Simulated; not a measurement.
Below is a relaxed structure of Ti3AlC2. It was relaxed at this level from a cell as deposited in COD.

Theory: DFT PBE, scalar-relativistic, plane waves, PAW. Cutoff 420 eV, Γ-centred mesh, Gaussian smearing, no spin polarisation.

```
CELL_PARAMETERS angstrom
3.07890 0.00000 0.00000
-1.53945 2.66640 0.00000
0.00000 0.00000 18.66271
ATOMIC_POSITIONS crystal
Ti 0.00000 0.00000 0.00000
Ti 0.00000 0.00000 0.50000
Ti 0.33333 0.66667 0.12684
Ti 0.66667 0.33333 0.62684
Ti 0.33333 0.66667 0.37316
Ti 0.66667 0.33333 0.87316
Al 0.00000 0.00000 0.25000
Al 0.00000 0.00000 0.75000
C 0.33333 0.66667 0.56933
C 0.66667 0.33333 0.06933
C 0.33333 0.66667 0.93067
C 0.66667 0.33333 0.43067
```

The zero of energy is the elements' standard structures at the same level; no fitted shifts are applied.

(1) Find its symmetry and describe it.

(2) What is its formation energy per atom?

(3) Is it a metal?

## Answers

(1) P6_3/mmc (No. 194), the MAX phase (312) type. Conventional cell: a = 3.079 Å, c = 18.663 Å. Ti on a site of symmetry -3m is surrounded by 6 C at 2.20 Å and 12 Ti at 2.96–3.08 Å; Ti on a site of symmetry 3m is surrounded by 3 C at 2.08 Å, 3 Al at 2.91 Å and 9 Ti at 2.96–3.08 Å; Al has 6 Ti at 2.91 Å and 6 Al at 3.08 Å; C is surrounded by 6 Ti at 2.08–2.20 Å.

(2) −0.78 eV/atom. Whether it is stable depends on the other phases of the system, which aren't compared here.

(3) Yes, bands cross the Fermi level on the 12×12×2 mesh.

The last run used a 12×12×2 mesh (in the run's order of axes) for its 12-atom cell and Gaussian smearing of 0.10 eV. The reference form of C is held partly by dispersion forces, which this level lacks. Symmetry constrained the relaxation, so the result can be a saddle point.

Wall times with 12 atoms in the input, where recorded: PBE single point (2 runs), 3.8 to 17 s each; PBE cell relaxation (2 runs), 25 s to 1.8 min each. They ran on one thread of Arm Neoverse V2. Launch command: `dft run input.yaml --threads 1 --pin off --max-ram 2560MiB --backend cpu --events-out ev --progress --plain --runs-dir out`. Each time covers all that its run computed. The hosts were shared with other jobs. The program was a development build.
